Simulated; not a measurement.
Au:

```
Au
1.0
     0.00000    2.03500    2.03500
     2.03500    0.00000    2.03500
     2.03500    2.03500    0.00000
Au
1
Direct
  0.00000 0.00000 0.00000
```

Base run:

```yaml
Program: an electronic-structure code
Functional: PBEsol
Potentials_or_basis: all-electron LAPW, scalar-relativistic
Cutoff: 249 eV (chosen from the basis error)
Basis_error_allowed: 0.001 eV/atom
k_mesh: 11 × 11 × 11
Occupations: fermi-dirac, width 0.05 eV
Spin: no spin polarisation
```

Its results: pressure 1.7 GPa.

**Question.** The run is repeated on the same cell with these changes: functional from PBEsol to r2SCAN. What comes out?

**Answer.** Pressure 6.8 GPa.

Wall time of the runs: PBEsol band structure, 8.8 s; r2SCAN band structure, 13 s. They ran on one thread of Arm Neoverse V1. This isn't a like-for-like benchmark. The hosts were shared, and the program was a development build.
